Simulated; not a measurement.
Li2CuO2: levels along high-symmetry lines

```yaml
crystal:
  lattice:
    - [-1.43011, 1.82724, 4.68870]
    - [1.43011, -1.82724, 4.68870]
    - [1.43011, 1.82724, -4.68870]
  atoms:
    - { symbol: Li, position: [0.78690, 0.28690, 0.50000] }
    - { symbol: Li, position: [0.21310, 0.71310, 0.50000] }
    - { symbol: Cu, position: [0.50000, 0.00000, 0.50000] }
    - { symbol: O, position: [0.35770, 0.35770, 0.00000] }
    - { symbol: O, position: [0.64230, 0.64230, 0.00000] }
```

Atoms are numbered in the order listed.

The geometry is COD entry 1006072, unchecked; take it as a test cell.

Theory: DFT, PBE, all-electron LAPW, scalar-relativistic.

Numerical set-up: a Γ-centred 8×10×12 k mesh, Fermi–Dirac smearing of 0.03 eV, basis error target 1 meV/atom, no spin polarisation; this mesh doesn't keep the crystal's whole symmetry, which leaves small spurious terms.

Points in fractions of the reciprocal vectors of this cell: Γ (0, 0, 0), X (0.5, 0.5, -0.5), F2 (0.273, 0.727, -0.273), Σ0 (-0.273, 0.273, 0.273), Y0 (0.288, -0.288, 0.288), U0 (0.712, 0.288, -0.288). The path joins them by straight lines in the order Γ–X–F2–Σ0–Γ–Y0–U0–X–Γ; legs that retrace an earlier one aren't tabulated. Energies are in eV from the Fermi level.

(1) Metal or insulator at this level of theory?

(2) Tabulate bands 18 to 23, counted from the lowest band of the run, along the path.

Results:

(1) No gap opens: metallic or semimetallic.

(2) 
| k (1/Å) | point | band 18 | band 19 | band 20 | band 21 | band 22 | band 23 |
| --- | --- | --- | --- | --- | --- | --- | --- |
| 0.00 | Γ | -2.40 | -2.40 | -1.75 | 0.12 | 1.98 | 5.26 |
| 0.17 |  | -2.42 | -2.40 | -1.66 | 0.19 | 2.14 | 5.26 |
| 0.34 |  | -2.47 | -2.39 | -1.48 | 0.34 | 2.52 | 5.26 |
| 0.50 |  | -2.51 | -2.39 | -1.31 | 0.48 | 2.90 | 5.31 |
| 0.67 | X | -2.52 | -2.39 | -1.25 | 0.54 | 3.05 | 5.35 |
| 0.92 |  | -2.34 | -1.99 | -1.34 | 0.14 | 3.26 | 5.68 |
| 1.17 |  | -2.16 | -1.72 | -1.61 | -0.46 | 3.80 | 6.40 |
| 1.42 |  | -2.05 | -1.88 | -1.81 | -0.45 | 4.53 | 7.19 |
| 1.67 | F2 | -2.57 | -2.00 | -1.59 | -0.08 | 5.26 | 6.78 |
| 1.84 |  | -2.61 | -2.04 | -1.53 | 0.02 | 5.30 | 6.58 |
| 2.02 |  | -2.62 | -2.07 | -1.50 | 0.07 | 5.30 | 6.48 |
| 2.19 |  | -2.61 | -2.04 | -1.53 | 0.02 | 5.30 | 6.58 |
| 2.37 | Σ0 | -2.57 | -2.00 | -1.59 | -0.08 | 5.26 | 6.78 |
| 2.67 |  | -2.35 | -2.07 | -1.46 | 0.24 | 4.53 | 7.49 |
| 2.97 |  | -2.01 | -1.98 | -1.68 | 0.21 | 3.39 | 6.91 |
| 3.27 |  | -2.12 | -2.01 | -1.81 | 0.09 | 2.45 | 5.84 |
| 3.57 | Γ | -2.40 | -2.40 | -1.75 | 0.12 | 1.98 | 5.26 |
| 3.81 |  | -2.40 | -2.35 | -1.68 | 0.14 | 2.21 | 5.56 |
| 4.06 |  | -2.42 | -2.17 | -1.53 | 0.21 | 2.78 | 6.36 |
| 4.31 |  | -2.44 | -1.97 | -1.42 | 0.31 | 3.23 | 5.55 |
| 4.56 | Y0 | -2.44 | -1.92 | -1.36 | 0.40 | 2.97 | 6.15 |
| 4.74 |  | -2.44 | -1.92 | -1.40 | 0.37 | 3.09 | 5.84 |
| 4.92 |  | -2.44 | -1.95 | -1.43 | 0.35 | 3.17 | 5.70 |
| 5.10 |  | -2.44 | -1.92 | -1.40 | 0.37 | 3.09 | 5.84 |
| 5.28 | U0 | -2.44 | -1.92 | -1.36 | 0.40 | 2.97 | 6.15 |
| 5.46 |  | -2.43 | -2.08 | -1.32 | 0.46 | 2.78 | 6.80 |
| 5.64 |  | -2.41 | -2.34 | -1.29 | 0.50 | 2.82 | 6.04 |
| 5.82 |  | -2.49 | -2.40 | -1.26 | 0.53 | 2.97 | 5.53 |
| 6.01 | X | -2.52 | -2.39 | -1.25 | 0.54 | 3.05 | 5.35 |

Cost: the run behind this (5 atoms in its input) took 3.9 min of wall time on 2 threads (processor not recorded). The program was a development build.
